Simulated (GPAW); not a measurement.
Runs of GPAW 26.7.0 on TiO2. Symmetry: P4_2/mnm, No. 136, tetragonal system. Conventional cell: a = 4.600 Å, b = 4.600 Å, c = 2.959 Å, α = 90.00°, β = 90.00°, γ = 90.00°. Ti (site symmetry mmm) has 6 O at 1.95 to 1.98 Å as nearest neighbours. O (site symmetry m2m) has 3 Ti at 1.95 to 1.98 Å as nearest neighbours. The cell is a database's computed one.

```tsv
task	level	potentials or basis	U	cell	k mesh	cutoff (eV)	supercell	supercell k mesh	displacement	relaxed first	ecut relax	grid spacing	gap on the mesh (eV)	pressure (GPa)	relaxed volume (Å³/atom)	largest force (eV/Å)
phonons	WC	PAW data sets generated in the run's folder for this functional, pw	-	relaxed	5 × 5 × 8	680	1 × 1 × 1	5 × 5 × 8	0.01	cell	800	-	1.85	0.0	-	-
band structure	r4SCAN	GPAW PAW data sets (gpaw-data 1.2.1), pw	-	as given	4 × 4 × 6	800	-	-	-	-	-	-	2.24	(d)	-	0.03
band structure	PBEsol+U	PAW data sets generated in the run's folder for this functional, pw	Ti d U = 6 eV	as given	4 × 4 × 7	800	-	-	-	-	-	-	2.81	5.7	-	0.06
relaxation of cell and atoms	PBE+D3	GPAW PAW data sets (gpaw-data 1.2.1), pw	-	relaxed	4 × 4 × 6	800	-	-	-	-	-	-	1.85	-0.1	(b)	0.01
band structure	PBE	SG15 ONCV 1.2, pw	-	as given	4 × 4 × 6	1100	-	-	-	-	-	-	1.91	4.4	-	0.01
band structure	PBEsol+U	PAW data sets generated in the run's folder for this functional, pw	Ti d U = 3 eV	as given	4 × 4 × 7	800	-	-	-	-	-	-	2.30	2.0	-	0.01
band structure	PBE	GPAW PAW data sets (gpaw-data 1.2.1), fd	-	as given	4 × 4 × 6	-	-	-	-	-	-	0.2 Å	(c)	-	-	0.06
relaxation of cell and atoms	RPBE+D3	the program's PAW data sets (release 1.2.1) made for this functional, pw	-	relaxed	4 × 4 × 6	800	-	-	-	-	-	-	1.86	0.2	10.70	0.02
relaxation of cell and atoms	MS2	GPAW PAW data sets (gpaw-data 1.2.1), pw	-	relaxed	4 × 4 × 6	800	-	-	-	-	-	-	2.25	0.0	10.48	-
single point	PBE	GPAW PAW data sets (gpaw-data 1.2.1), pw	-	as given	6 × 6 × 9	800	-	-	-	-	-	-	1.87	(a)	-	0.03
single point	TB-mBJ	GPAW PAW data sets for LDA (gpaw-data 1.2.1), pw	-	as given	4 × 4 × 6	800	-	-	-	-	-	-	2.57	-	-	-
```

Alike in all rows: no spin polarisation; smearing fermi-dirac 0.05 eV.

Problem. Estimate the missing entries.

Solution. (a) 5.3; (b) 10.58; (c) 1.88; (d) -0.9.

Caveats: the PAW data sets were made with another functional, which shifts forces and pressure a little (some runs); the real-space grid changes only in steps as the cell moves (some runs); an odd mesh through Γ misses points on the zone boundary, where band edges often lie (some runs); the cutoff is short for stress and forces, so pressures can be off by a GPa or more (some runs); the LO-TO splitting is left out (some runs); the real-space grid adds noise to forces (some runs); a model potential gives levels but no total energy (some runs).

Not every run made on this cell is shown here.

Timing: 11 timed runs behind this took 2.8 to 24 min of wall time each (median 5 min), on one thread of various AMD EPYC and Arm Neoverse processors. For example: PBEsol+U band structure (2 runs), 2.8 to 2.9 min each; r4SCAN band structure, 4.3 min; PBE+D3 cell relaxation, 5 min; PBE band structure (2 runs), 4.4 to 10 min each; TB-mBJ single point, 8.5 min; MS2 cell relaxation, 24 min. Each time covers all that its run computed. The hosts were shared, so the times are rough.
